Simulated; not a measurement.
## Sr: the effect of functional

The system is Sr.

```
Sr
1.0
     0.00000    3.00123    3.00123
     3.00123    0.00000    3.00123
     3.00123    3.00123    0.00000
Sr
1
Direct
  0.00000 0.00000 0.00000
```

The cell isn't the ideal one: volume scaled by 0.96.

Alike in all runs:

| Item | Value |
| --- | --- |
| Program | unnamed code |
| Task | single point |
| Potentials or basis | all-electron LAPW, scalar-relativistic |
| Cutoff | 72 eV (chosen from the basis error) |
| Basis error allowed | 0.001 eV/atom |
| k mesh | 8 × 8 × 8 |
| Occupations | fermi-dirac, width 0.05 eV |
| Spin | no spin polarisation |

```tsv
functional	pressure (GPa)
LDA	?
PBEsol	-0.5
r2SCAN	0.6
```

**Question.** What does the run with functional LDA give?

**Answer.** Pressure -1.3 GPa.

Wall times: LDA single point, 1.5 s; PBEsol single point, 1.5 s; r2SCAN single point, 3.2 s. They ran on one thread of Arm Neoverse V1. This isn't a like-for-like benchmark. The hosts were shared with other jobs. The program was a development build.
